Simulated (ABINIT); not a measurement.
The system is HgS.

```
Hg S
1.0
     0.00000    2.79076    2.79076
     2.79076    0.00000    2.79076
     2.79076    2.79076    0.00000
Hg S
1 1
Cartesian
  0.0000 0.0000 0.0000
  2.7908 2.7908 2.7908
```

Measurements of this composition are mostly on another form, of space group No. 152.

Base run:

- Program: ABINIT 10.8.3 (patched build)
- Functional: revPBE
- Potentials or basis: JTH PAW PBE v2.0
- Cutoff: 544 eV
- k mesh: 8 × 8 × 8
- Occupations: fermi-dirac, width 0.05 eV
- Spin: no spin polarisation

Its results: band gap on the k mesh none (metal or under the smearing width); pressure 1.2 GPa.

Problem. After a change of settings the same cell gave: band gap on the k mesh none (metal or under the smearing width); pressure -4.8 GPa. Which change was it?
A. spin from no spin polarisation to spin-orbit coupling, no magnetisation
B. functional from revPBE to rPW86PBE
C. functional from revPBE to PBEsol
D. functional from revPBE to SOGGA

Solution. C.

PBEsol binds more tightly than revPBE, so the same cell stands under less pressure.

Caveats: the PAW data sets were made with another functional, which shifts forces and pressure a little; spin-orbit coupling is left out, which moves the levels of the heavy elements.

Cost: 9 timed runs behind this (inputs of 2 atoms) needed 23 s to 8.3 min of wall time each (median 81 s), on one thread of Arm Neoverse V2. For example: PBEsol single point, 23 s; rPW86PBE band structure, 75 s; PBEsol band structure, 81 s; revPBE band structure with spin-orbit coupling, 7.9 min. The times give a sense of scale, and aren't a controlled comparison. The hosts were shared with other jobs.
